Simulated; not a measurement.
## KBr with sulfur replacing Br: Gradients around a point defect

Defect: sulfur replacing Br, cell charge -1, 54 atoms; a supercell of KBr (rock salt type, Fm-3m) built from an entry of the Crystallography Open Database (COD), with all atoms left at the host's positions.

Space group Fm-3m (No. 225); a = 19.8000 Å.

```csv
site,Wyckoff,site symmetry,x,y,z
K1,32f,.3m,0.3333,0.8333,0.8333
K2,24e,4m.m,0.5000,0.0000,0.8333
K6,48h,m.m2,0.8333,0.1667,0.0000
K27,4a,m-3m,0.0000,0.5000,0.5000
S,4b,m-3m,0.5000,0.0000,0.0000
Br29,48i,m.m2,0.6667,0.1667,0.0000
Br32,32f,.3m,0.8333,0.1667,0.1667
Br42,24e,4m.m,0.0000,0.5000,0.3333
```

One atom of each set is listed; the run and its k-mesh use a cell of 54 atoms with edges of 14.00, 14.00, 14.00 Å.

Method: Kohn–Sham DFT, PBE, plane waves and PAW, scalar-relativistic, 420 eV cutoff, Γ-centred 2×2×2 k-points, Fermi–Dirac smearing 0.01 eV, cell charge -1.

C_Q = eQV_zz/h, which is 24.18 MHz for Q = 1 b and V_zz = 10²¹ V/m²; η = (V_xx − V_yy)/V_zz.

Moments used: Q(33S) = -69.40 mb; Q(39K) = 60.30 mb; Q(79Br) = 308.7 mb.

Problem. List the sites by distance from the defect with their parameters.

Solution. The run is not spin-polarised.

```json
{"site": "S", "atoms alike": "1", "distance (Å)": "0.00", "to the next image (Å)": "14.00", "V_zz (10²¹ V/m²)": "0.00", "η": "–", "C_Q (MHz)": "0"}
{"site": "K2", "atoms alike": "6", "distance (Å)": "3.30", "to the next image (Å)": "11.90", "V_zz (10²¹ V/m²)": "-1.24", "η": "0.00", "C_Q (MHz)": "-1.81"}
{"site": "Br29", "atoms alike": "12", "distance (Å)": "4.67", "to the next image (Å)": "9.33", "V_zz (10²¹ V/m²)": "-2.01", "η": "0.11", "C_Q (MHz)": "-15.0"}
{"site": "K1", "atoms alike": "8", "distance (Å)": "5.72", "to the next image (Å)": "9.90", "V_zz (10²¹ V/m²)": "-0.039", "η": "0.00", "C_Q (MHz)": "-0.057"}
{"site": "Br42", "atoms alike": "6", "distance (Å)": "6.60", "to the next image (Å)": "10.44", "V_zz (10²¹ V/m²)": "-0.70", "η": "0.00", "C_Q (MHz)": "-5.20"}
{"site": "K6", "atoms alike": "12", "distance (Å)": "7.38", "to the next image (Å)": "7.38", "V_zz (10²¹ V/m²)": "0.15", "η": "0.21", "C_Q (MHz)": "0.215"}
{"site": "Br32", "atoms alike": "8", "distance (Å)": "8.08", "to the next image (Å)": "8.08", "V_zz (10²¹ V/m²)": "0.45", "η": "0.00", "C_Q (MHz)": "3.32"}
{"site": "K27", "atoms alike": "1", "distance (Å)": "9.90", "to the next image (Å)": "9.90", "V_zz (10²¹ V/m²)": "0.00", "η": "–", "C_Q (MHz)": "0"}
```

In the pure host every site is cubic and has no gradient, so all of these come from the defect and its images; values under about 0.05 can also be numerical noise.

The impurity has 6 K at 3.30 Å.

The defect repeats with the cell of 54 atoms, so it feels its images. K6, Br32 and K27 lie about as near to a second image as to the first, so V_zz and η there (zeros too) aren't those beside a lone defect. A uniform background compensates the cell's charge. The neighbours have not yet relaxed around the defect (largest force 0.59 eV/Å), and relaxing can change the values around it severalfold.

A run of the calculation behind this (54 atoms in its input) took 77 s of wall time on 4 threads of Arm Neoverse V1, with a peak memory of 6.6 GiB. The command was `dft run input.yaml --threads 4 --pin off --max-ram 8192MiB --backend cpu --events-out ev --progress --plain --runs-dir out`. The machine was shared, and the program was a development build.
